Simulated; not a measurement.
The system is Al2O3.

```
Al O
1.0
     2.39880    1.38495    4.46271
    -2.39880    1.38495    4.46271
     0.00000   -2.76990    4.46271
Al O
4 6
Direct
  0.69320 0.69320 0.69320
  0.30680 0.30680 0.30680
  0.50000 0.50000 0.50000
  0.00000 0.00000 0.00000
  0.10797 0.39604 0.72036
  0.27964 0.89203 0.60396
  0.60396 0.27964 0.89203
  0.39604 0.72036 0.10797
  0.72036 0.10797 0.39604
  0.89203 0.60396 0.27964
```

Measurements of this composition are mostly on another form, of space group No. 167.

Base run:

* Program: an electronic-structure code
* Functional: PBE
* Potentials or basis: built-in PAW
* Cutoff: 420 eV (not typed: the program's choice for these potentials)
* k mesh: 5 × 5 × 5
* Occupations: fermi-dirac, width 0.05 eV
* Spin: no spin polarisation

Its results: band gap on the k mesh 6.07 eV, indirect (least direct gap 6.09 eV); pressure 8.0 GPa; largest force 0.249 eV/Å.

Task: The run is repeated on the same cell with these changes: functional from PBE to LDA. What comes out?

Result: Band gap on the k mesh 5.98 eV, indirect (least direct gap 6.00 eV); pressure -3.9 GPa; largest force 0.070 eV/Å.

LDA binds more tightly than PBE, so the same cell stands under less pressure.

Caveats: the PAW data sets come from PBE, with cores solved anew for the run's functional, which leaves a small shift of forces and pressure (some runs).

Wall time of the runs with 10 atoms in the input: PBE band structure, 4.4 s; LDA band structure, 4.6 s. They ran on 4 threads of Arm Neoverse V1. Launch command: `dft run input.yaml --threads 4 --pin off --max-ram 11264MiB --backend cpu --events-out ev --progress --plain --runs-dir out`. The times give a sense of scale, and aren't a controlled comparison. The hosts were shared with other jobs. The program was a development build.
